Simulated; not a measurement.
**TlCl: relativistic levels of theory**

What happens to TlCl at a fixed cell under these changes: no relativity; spin-orbit coupling on?

The COD entry's cell or inner coordinates are ideal or old and differ from later refinements, so a difference from it is no clean test against experiment.

Method: DFT, at the level named in each step.

### Step 1. The starting structure

Symmetry: Pm-3m, No. 221, cubic system. The conventional cell has a = 3.834 Å, b = 3.834 Å, c = 3.834 Å, α = 90.00°, β = 90.00°, γ = 90.00°. Around Tl (site symmetry m-3m) lie 8 Cl at 3.32 Å. Cl (site symmetry m-3m) is surrounded by 8 Tl at 3.32 Å.

As a file:

```cif
data_structure
_symmetry_space_group_name_H-M 'Pm-3m'
_symmetry_Int_Tables_number 221
_cell_length_a 3.8340
_cell_length_b 3.8340
_cell_length_c 3.8340
_cell_angle_alpha 90.000
_cell_angle_beta 90.000
_cell_angle_gamma 90.000
_cell_volume 56.36
loop_
_atom_site_label
_atom_site_type_symbol
_atom_site_symmetry_multiplicity
_atom_site_Wyckoff_symbol
_atom_site_fract_x
_atom_site_fract_y
_atom_site_fract_z
_atom_site_occupancy
Tl1 Tl 1 a 0.00000 0.00000 0.00000 1
Cl1 Cl 1 b 0.50000 0.50000 0.50000 1
```

The file gives the conventional cell by its symmetry; the runs use the cell typed in the input.

The cell comes from a crystallographic database entry that wasn't checked; take it as a given geometry, which may be far from equilibrium.

Atoms are numbered in the order of the input: Tl1, Cl2.

### Step 2. No relativity, LAPW

input.yaml

```yaml
crystal:
  lattice:
    - [3.834, 0.0, 0.0]
    - [0.0, 3.834, 0.0]
    - [0.0, 0.0, 3.834]
  atoms:
    - { symbol: Tl, position: [0.0, 0.0, 0.0] }
    - { symbol: Cl, position: [0.5, 0.5, 0.5] }
kpoints:
  mp_grid: { grid: [8, 8, 8] }
  band_path:
    path:
      - [0.0, 0.0, 0.0]
      - [0.0, 0.5, 0.0]
      - [0.5, 0.5, 0.0]
      - [0.0, 0.0, 0.0]
      - [0.5, 0.5, 0.5]
      - [0.0, 0.5, 0.0]
      - [0.5, 0.5, 0.5]
      - [0.5, 0.5, 0.0]
    npoints: 5
scf:
  occupations: { method: fermi_dirac, width: 0.02 }
hamiltonian:
  xc: pbe
  pseudopotentials:
    kind: all_electron
    lapw: { basis_error: 0.001 }
    relativity: none
output:
  forces: true
  stress: true
  eigenvalues: true
```

Log, cut to the lines that bear on the results:

```text
LAPW: plane waves up to 6.175 Å⁻¹, error target 1.0e-3 eV per atom; Cl in spheres of 1.522 Å, 15 of its electrons in bands, Dirac shells []; Tl in spheres of 1.798 Å, 35 of its electrons in bands, Dirac shells []
[...]
Pseudopotentials: kind: all_electron
Pseudopotential: Tl, LAPW, valence charge 35, Schrödinger's equation, point nucleus
Pseudopotential: Cl, LAPW, valence charge 15, Schrödinger's equation, point nucleus
Functional definition: PBE
[...]
Crystal: 2 atoms, lattice volume = 56.358 Å³
Basis set: ecut = 145.26607492506116 eV, 251 PW (Γ), exchange–correlation at level 2
Bands: 30, of which v1, the nominal top of the filled ones, is band 25 counted from 1 (24 counted from 0)
Symmetry: 48 space group operations
Space group: Pm-3m (ITA 221), of the structure as read, at distance tolerance 3.8e-5 Å
k-points: 35 of 512
[...]
SCF iter   1: F=—  HF=-528601.363711 eV  |F-HF|=—  |Δ(HF+E_count)|=         —  Δρ=1.88e-2  dr2=5.12e-1  ethr=1.03e-3  ⟨swp⟩=2.3  Hψ=6402  notcnv=0
[...]
SCF iter   8: F=-528601.032931 eV  HF=-528601.032931 eV  |F-HF|=2.07e-8  |Δ(HF+E_count)|=   1.06e-6  Δρ=6.40e-6  dr2=3.88e-8  ethr=1.65e-9  ⟨swp⟩=3.0  Hψ=3368  notcnv=0
[...]
NSCF: frozen V_eff on 36 k-points
SCF converged after 8 iterations
Free energy (F): -528601.032931 eV
[...]
E sigma→0 (E₀):  -528601.032931 eV
Entropy (-TS):   -0.000000 eV (-0.000 meV/atom)
Fermi energy:    10.299480 eV
[...]
--- Forces (eV/Å), atoms counted from 1 ---
  atom   1  Tl    -0.00000000     0.00000000    -0.00000000
  atom   2  Cl     0.00000000    -0.00000000    -0.00000000
[...]
--- Stress (GPa, compression-positive) ---
        2.637883       0.000000       0.000000
        0.000000       2.637883      -0.000000
        0.000000      -0.000000       2.637883
  P = ⅓ Tr σ = 2.6379 GPa (26.379 kbar)
--- Band table (eV; the first three rows and the last of 35) ---
[...]
```

Wall time 6.5 s (1 thread, shared host).

In short: pressure 2.64 GPa; gap 0.46 eV, direct at X.

### Step 3. Spin-orbit coupling on, LAPW

Changes to input.yaml since step 2:

```diff
@@ -25,6 +25,3 @@
   xc: pbe
-  pseudopotentials:
-    kind: all_electron
-    lapw: { basis_error: 0.001 }
-    relativity: none
+  pseudopotentials: { kind: all_electron, lapw: { basis_error: 0.001 } }
 output:
@@ -33 +30,4 @@
   eigenvalues: true
+magnetization:
+  noncollinear: true
+  spin_orbit: true
```

Log:

```text
LAPW: plane waves up to 6.189 Å⁻¹, error target 1.0e-3 eV per atom; Dirac's equation on spinors; Cl in spheres of 1.522 Å, 15 of its electrons in bands; Tl in spheres of 1.799 Å, 35 of its electrons in bands
Engine: dft
Pseudopotentials: kind: all_electron
Pseudopotential: Tl, LAPW, valence charge 35, Dirac's equation, gaussian nucleus
Pseudopotential: Cl, LAPW, valence charge 15, Dirac's equation, gaussian nucleus
Functional definition: PBE
  parameter kappa = 0.804
  parameter beta = 0.06672455060314922
  exchange = pbe_x(kappa = kappa, mu = beta*pi^2/3)
  correlation = pbe_c(beta = beta)
non-collinear run that drives no moment, with spin-orbit: no starting moment large enough to seed its density (crystal.atoms[].spin), no starting occupations that ask for one, no magnetisation constraint and no magnetic field, so the semilocal B_xc is pinned to zero
Crystal: 2 atoms, lattice volume = 56.358 Å³
Basis set: ecut = 145.91658130095095 eV, 251 PW (Γ), exchange–correlation at level 2
Bands: 60, of which v1, the nominal top of the filled ones, is band 50 counted from 1 (49 counted from 0)
Symmetry: 48 space group operations + 48 with time reversal
Magnetic group: BNS 221.93 (UNI 1595), of the structure as read, at distance tolerance 3.8e-5 Å
k-points: 35 of 512
Non-local potential: Tl, projectors of the file, none
Non-local potential: Cl, projectors of the file, none
Initial density: superposition of atomic densities (chi_scale 0.1, normalization cell, long waves kept (reshape's long-wave potential 0.01 eV rms))
Initial wavefunctions: plane waves of lowest kinetic energy (no species holds an atomic orbital)
Functional: x = pbe(κ = 0.804, μ = 0.2195149727645171), c = pbe(β = 0.06672455060314922)
iter 1 solved again at ethr=1.28e-3 eV; its pass at ethr=1.00e-1 eV (dr2=6.42e-1 eV) is discarded
SCF iter   1: F=—  HF=-564506.050574 eV  |F-HF|=—  |Δ(HF+E_count)|=         —  Δρ=2.08e-2  dr2=6.41e-1  dr2_m=0.00e0 (ungated)  ethr=1.28e-3  |M|=0.00e0 ∫|m|=0.00e0 μB  β_m=0.30  ⟨swp⟩=2.2  Hψ=12722  notcnv=0
preconditioner: auto → Resta (q_TF=auto, 2.674 Å⁻¹)  ε∞=3.4  [insulator: Δε(μ)=2.347 eV  Ē_g=14.275 eV  σ=0.020 eV  W_gap=1.00  n_scr=18 (ndim 8)  ℏωp=22.1 eV  f_vac=0.042  D(μ)=0.00/eV (n_scr^D=0)  ε∞_Penn≈3.4]
spin=Noncollinear: Resta preconditioning applied to the charge; magnetization (m_x, m_y, m_z) channels mix plain (no charge-response kernel on spin).
SCF iter   2: F=—  HF=-564505.740840 eV  |F-HF|=—  |Δ(HF+E_count)|=   3.10e-1  Δρ=1.32e-2  dr2=2.76e-1  dr2_m=0.00e0 (ungated)  ethr=1.28e-3  |M|=0.00e0 ∫|m|=0.00e0 μB  β_m=0.42  ⟨swp⟩=2.7  Hψ=6406  notcnv=0
SCF iter   3: F=—  HF=-564505.648271 eV  |F-HF|=—  |Δ(HF+E_count)|=   9.26e-2  Δρ=5.95e-3  dr2=6.11e-2  dr2_m=0.00e0 (ungated)  ethr=5.52e-4  |M|=0.00e0 ∫|m|=0.00e0 μB  β_m=0.71  ⟨swp⟩=2.8  Hψ=6680  notcnv=0
iter 4 solved again at ethr=4.94e-6 eV; its pass at ethr=1.22e-4 eV (dr2=2.47e-3 eV) is discarded
SCF iter   4: F=—  HF=-564505.647444 eV  |F-HF|=—  |Δ(HF+E_count)|=   8.27e-4  Δρ=1.23e-3  dr2=2.47e-3  dr2_m=0.00e0 (ungated)  ethr=4.94e-6  |M|=0.00e0 ∫|m|=0.00e0 μB  β_m=0.72  ⟨swp⟩=2.0  Hψ=10878  notcnv=0
SCF iter   5: F=—  HF=-564505.647737 eV  |F-HF|=—  |Δ(HF+E_count)|=   2.92e-4  Δρ=4.17e-4  dr2=1.92e-4  dr2_m=0.00e0 (ungated)  ethr=4.93e-6  |M|=0.00e0 ∫|m|=0.00e0 μB  β_m=0.65  ⟨swp⟩=2.0  Hψ=6580  notcnv=0
SCF iter   6: F=—  HF=-564505.647472 eV  |F-HF|=—  |Δ(HF+E_count)|=   2.65e-4  Δρ=1.62e-4  dr2=1.37e-5  dr2_m=0.00e0 (ungated)  ethr=3.83e-7  |M|=0.00e0 ∫|m|=0.00e0 μB  β_m=0.79  ⟨swp⟩=2.5  Hψ=6592  notcnv=0
SCF iter   7: F=—  HF=-564505.647490 eV  |F-HF|=—  |Δ(HF+E_count)|=   1.88e-5  Δρ=4.57e-5  dr2=2.05e-6  dr2_m=0.00e0 (ungated)  ethr=2.75e-8  |M|=0.00e0 ∫|m|=0.00e0 μB  β_m=0.90  ⟨swp⟩=3.0  Hψ=6734  notcnv=0
SCF iter   8: F=-564505.647493 eV  HF=-564505.647493 eV  |F-HF|=4.77e-9  |Δ(HF+E_count)|=   2.07e-6  Δρ=9.97e-6  dr2=8.95e-8  dr2_m=0.00e0 (ungated)  ethr=4.09e-9  |M|=0.00e0 ∫|m|=0.00e0 μB  ⟨swp⟩=3.0  Hψ=6748  notcnv=0
SCF 1 converged in 8 iterations: F = -564505.647493 eV  dr2 = 8.95e-8
NSCF: frozen V_eff on 36 k-points
SCF converged after 8 iterations
Magnetization: |M| = 0.0000 μB,  M = (+0.0000, +0.0000, +0.0000) μB
Absolute magnetization: 0.0000 μB (∫|m|)
  site 0: m = (+0.0000, +0.0000, +0.0000) μB, |m| = 0.0000 μB  (R = 1.80 Å)
  site 1: m = (+0.0000, +0.0000, +0.0000) μB, |m| = 0.0000 μB  (R = 1.52 Å)
Free energy (F): -564505.647493 eV
Harris-Foulkes:  -564505.647493 eV  (|F-HF|=4.77e-9)
Internal energy: -564505.647493 eV  (E = F + TS)
E sigma→0 (E₀):  -564505.647493 eV
Fermi energy:    8.913934 eV
--- Per-component energies (eV) ---
  E_band       = -3517.217213
  E_kinetic    = 651633.971418
  E_xc         = -11160.197080
  E_electrostatic = -1204979.421830  (all electrons and nuclei)
  E_smearing   = -0.000000  (= −TS)
  E_closure    = 0.000000  (closes the sum)
  E_atoms      = -564499.724736  (free atoms, spherical and without spin; not in F)
  Σ components = -564505.647493   (vs F -564505.647493, Δ=0.00e0)
  Basis errors (estimates in eV, not in F): energy 2.9e-4 per atom: plane waves 2.6e-4 (1.4e-4 summed), levels above the bands 8.6e-231, relativity 5.0e-8, radial functions 3.0e-5, core shells 1.1e-9; eigenvalues (radial functions only) 1.6e-4; not estimated: angular momenta, meshes, grids; target (lapw.basis_error) 1.0e-3; muffin-tin radii Cl 1.522 Å, Tl 1.799 Å
--- Forces (eV/Å), atoms counted from 1 ---
  atom   1  Tl    -0.00000000     0.00000000     0.00000000
  atom   2  Cl    -0.00000000    -0.00000000     0.00000000
  max |Σ_I F_I| component: 1.59e-29 eV/Å
--- Stress (GPa, compression-positive) ---
        1.110978       0.000000       0.000000
        0.000000       1.110978       0.000000
        0.000000       0.000000       1.110978
  P = ⅓ Tr σ = 1.1110 GPa (11.110 kbar)
--- Band table (eV; the first three rows and the last of 35) ---
  k-point 0: bands = ["-236.5492", "-236.5492", "-176.6001", "-176.6001", "-174.9038", "-174.9038", "-174.9038", "-174.9038", "-116.6475", "-116.6475", "-102.3474", "-102.3474", "-102.3474", "-102.3474", "-102.3456", "-102.3456", "-97.7492", "-97.7492", "-97.7482", "-97.7482", "-97.7482", "-97.7482", "-97.7466", "-97.7466", "-76.9897", "-76.9897", "-56.7882", "-56.7882", "-56.7882", "-56.7882", "-5.7063", "-5.7063", "-2.9873", "-2.9873", "-2.9873", "-2.9873", "-0.8480", "-0.8480", "-0.8480", "-0.8480", "-0.6863", "-0.6863", "3.5708", "3.5708", "6.4129", "6.4129", "6.6111", "6.6111", "6.6111", "6.6111", "14.3549", "14.3549", "15.9068", "15.9068", "15.9068", "15.9068", "16.5114", "16.5114", "16.5114", "16.5114"]
  k-point 1: bands = ["-236.5492", "-236.5492", "-176.6001", "-176.6001", "-174.9038", "-174.9038", "-174.9038", "-174.9038", "-116.6475", "-116.6475", "-102.3474", "-102.3474", "-102.3474", "-102.3474", "-102.3456", "-102.3456", "-97.7492", "-97.7492", "-97.7482", "-97.7482", "-97.7482", "-97.7482", "-97.7466", "-97.7466", "-76.9897", "-76.9897", "-56.7883", "-56.7883", "-56.7882", "-56.7882", "-5.6718", "-5.6718", "-2.9879", "-2.9879", "-2.9823", "-2.9823", "-0.8484", "-0.8484", "-0.8384", "-0.8384", "-0.6954", "-0.6954", "3.4258", "3.4258", "6.4969", "6.4969", "6.6694", "6.6694", "6.7206", "6.7206", "13.7206", "13.7206", "15.3352", "15.3352", "16.0000", "16.0000", "16.2988", "16.2988", "17.1669", "17.1669"]
  k-point 2: bands = ["-236.5492", "-236.5492", "-176.6001", "-176.6001", "-174.9038", "-174.9038", "-174.9038", "-174.9038", "-116.6475", "-116.6475", "-102.3474", "-102.3474", "-102.3474", "-102.3474", "-102.3456", "-102.3456", "-97.7492", "-97.7492", "-97.7482", "-97.7482", "-97.7482", "-97.7482", "-97.7466", "-97.7466", "-76.9897", "-76.9897", "-56.7885", "-56.7885", "-56.7882", "-56.7882", "-5.5859", "-5.5859", "-2.9895", "-2.9895", "-2.9715", "-2.9715", "-0.8510", "-0.8510", "-0.8156", "-0.8156", "-0.7155", "-0.7155", "3.0980", "3.0980", "6.6807", "6.6807", "6.8146", "6.8146", "7.0777", "7.0777", "12.2471", "12.2471", "14.6907", "14.6907", "15.7981", "15.7981", "16.2641", "16.2641", "18.5412", "18.5412"]
  k-point 34: bands = ["-236.5492", "-236.5492", "-176.6001", "-176.6001", "-174.9038", "-174.9038", "-174.9038", "-174.9038", "-116.6475", "-116.6475", "-102.3474", "-102.3474", "-102.3474", "-102.3474", "-102.3456", "-102.3456", "-97.7492", "-97.7492", "-97.7482", "-97.7482", "-97.7482", "-97.7482", "-97.7466", "-97.7466", "-76.9898", "-76.9898", "-56.7891", "-56.7891", "-56.7891", "-56.7891", "-5.1579", "-5.1579", "-2.9662", "-2.9662", "-2.9662", "-2.9662", "-0.9103", "-0.9103", "-0.7204", "-0.7204", "-0.7204", "-0.7204", "5.9849", "5.9849", "6.0394", "6.0394", "6.0871", "6.0871", "6.0871", "6.0871", "9.7036", "9.7036", "10.9922", "10.9922", "10.9922", "10.9922", "20.9208", "20.9208", "20.9208", "20.9208"]
```

Wall time 44 s (1 thread, shared host).

In short: pressure 1.11 GPa; gap 1.60 eV, indirect from X to R.

At the corners of the path (eV, zero at the valence-band top):

```csv
point,band 47,band 48,band 49,band 50,band 51,band 52,band 53
Γ,-1.49,-1.49,-1.49,-1.49,6.25,6.25,7.80
X,-1.07,-1.07,0.00,0.00,1.90,1.90,5.92
M,-2.98,-2.98,-1.08,-1.08,4.21,4.21,5.22
Γ,-1.49,-1.49,-1.49,-1.49,6.25,6.25,7.80
R,-2.02,-2.02,-2.02,-2.02,1.60,1.60,2.89
X,-1.07,-1.07,0.00,0.00,1.90,1.90,5.92
R,-2.02,-2.02,-2.02,-2.02,1.60,1.60,2.89
M,-2.98,-2.98,-1.08,-1.08,4.21,4.21,5.22
```

### Step 4. Spin-orbit coupling on, PAW

Changes to input.yaml since step 3:

```diff
@@ -25,3 +25,3 @@
   xc: pbe
-  pseudopotentials: { kind: all_electron, lapw: { basis_error: 0.001 } }
+  pseudopotentials: { kind: paw_fr }
 output:
@@ -30,2 +30,3 @@
   eigenvalues: true
+  efg: { contact_densities: true }
 magnetization:
```

Log, cut to the lines that bear on the results:

```text
[...]
Pseudopotentials: kind: paw_fr
Pseudopotential: Tl, paw_fr, valence charge 13, recommended cutoff 420 eV (normal)#standard-fr
Pseudopotential: Cl, paw_fr, valence charge 7, recommended cutoff 420 eV (normal)#standard-fr
Functional definition: PBE
[...]
non-collinear run that drives no moment, with spin-orbit: no starting moment large enough to seed its density (crystal.atoms[].spin), no starting occupations that ask for one, no magnetisation constraint and no magnetic field, so the semilocal B_xc is pinned to zero
Crystal: 2 atoms, lattice volume = 56.358 Å³
Basis set: ecut = 420 eV, 1141 PW (Γ), exchange–correlation on 54×54×54 points (8 copies of the dense FFT grid, shifted against one another)
Bands: 28, of which v1, the nominal top of the filled ones, is band 20 counted from 1 (19 counted from 0)
Symmetry: 48 space group operations + 48 with time reversal
[...]
NSCF: frozen V_eff on 36 k-points
SCF converged after 7 iterations
Magnetization: |M| = 0.0000 μB,  M = (+0.0000, +0.0000, +0.0000) μB
Absolute magnetization: 0.0000 μB (∫|m|)
  site 0: m = (+0.0000, +0.0000, +0.0000) μB, |m| = 0.0000 μB  (R = 1.37 Å)
  site 1: m = (+0.0000, +0.0000, +0.0000) μB, |m| = 0.0000 μB  (R = 1.37 Å)
Free energy (F): -12561.262077 eV
[...]
E sigma→0 (E₀):  -12561.262077 eV
Fermi energy:    6.018812 eV
[...]
--- Forces (eV/Å), atoms counted from 1 ---
  atom   1  Tl     0.00000000     0.00000000     0.00000000
  atom   2  Cl    -0.00000000     0.00000000    -0.00000000
[...]
--- Stress (GPa, compression-positive) ---
        1.108621       0.000000       0.000000
       -0.000000       1.108621       0.000000
        0.000000       0.000000       1.108621
  P = ⅓ Tr σ = 1.1086 GPa (11.086 kbar)
--- Band table (eV; the first three rows and the last of 35) ---
[... band rows left out ...]
[...]
```

Run time: 12 s. Hardware: 1 thread, shared host.

In short: pressure 1.11 GPa; gap 1.60 eV, indirect from X to R.

### Step 5. Side by side

| run | pressure (GPa) | gap (eV) | SCF cycles | time |
| --- | --- | --- | --- | --- |
| no relativity, LAPW | 2.64 | 0.46 | 8 | 6.5 s |
| spin-orbit coupling on, LAPW | 1.11 | 1.60 | 8 | 44 s |
| spin-orbit coupling on, PAW | 1.11 | 1.60 | 7 | 12 s |

Highest filled and lowest empty level at the labelled points (eV from each run's valence-band top):

```csv
point,no relativity top,no relativity bottom,spin-orbit coupling on top,spin-orbit coupling on bottom
Γ,-3.12,5.74,-1.49,6.25
X,0.00,0.46,0.00,1.90
M,-2.43,3.35,-1.08,4.21
Γ,-3.12,5.74,-1.49,6.25
R,-0.30,0.90,-2.02,1.60
X,0.00,0.46,0.00,1.90
R,-0.30,0.90,-2.02,1.60
M,-2.43,3.35,-1.08,4.21
```

### Step 6. Results

| quantity | value |
| --- | --- |
| pressure, no relativity, LAPW | 2.64 GPa |
| pressure, spin-orbit coupling on, LAPW | 1.11 GPa |

In words: Going from no relativity to the run with spin-orbit coupling (scalar and spin-orbit effects together) moves the pressure by -1.53 GPa and the gap from 0.46 to 1.60 eV; the heaviest element has Z = 81. With spin-orbit coupling: in pressure, PAW differs from LAPW by less than 0.01 GPa and less than 0.01 eV in the gap.

These are semilocal Kohn-Sham gaps, which aren't the measured quantity.
